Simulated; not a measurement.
Relaxed free-standing sheet of ZrBrN:

```yaml
crystal:
  lattice:
    - [3.60174, 0.00000, 0.00000]
    - [0.00000, 4.10571, 0.00000]
    - [0.00000, 0.00000, 37.87537]
  periodic: [true, true, false]
  atoms:
    - { symbol: Br, position: [0.00000, 0.00000, 0.42134] }
    - { symbol: Zr, position: [0.50000, 0.00000, 0.47662] }
    - { symbol: N, position: [0.50000, 0.50000, 0.49251] }
    - { symbol: N, position: [0.00000, 0.00000, 0.50749] }
    - { symbol: Zr, position: [0.00000, 0.50000, 0.52338] }
    - { symbol: Br, position: [0.50000, 0.50000, 0.57866] }
```

All numbers below come from DFT PBE+D3(BJ), scalar-relativistic, plane waves, PAW. Plane waves to 420 eV, a k mesh through Γ of 8×8×1 on the computed 6-atom cell and Gaussian smearing (0.02 eV); no spin polarisation. No periodic images along c.

```yaml
Band_gap_on_the_sampled_k_points: 1.84 eV
Least_direct_gap: 1.84 eV (the gap is direct)
Ionisation_potential_from_the_Kohn-Sham_band_edge: 6.41 eV
Electron_affinity_from_the_Kohn-Sham_band_edge: 4.56 eV
Bader_charges_e: Br1 -0.63, Zr2 2.26, N3 -1.63, N4 -1.63, Zr5 2.26, Br6 -0.63
```

The PBE+D3(BJ) single point behind this (6 atoms in its input) needed 85 s (wall time) on 2 threads (processor not recorded). The command was `dft run input.yaml --threads 2 --pin off --max-ram 6144MiB --backend cpu --events-out ev --progress --plain --runs-dir out`. The program was a development build.
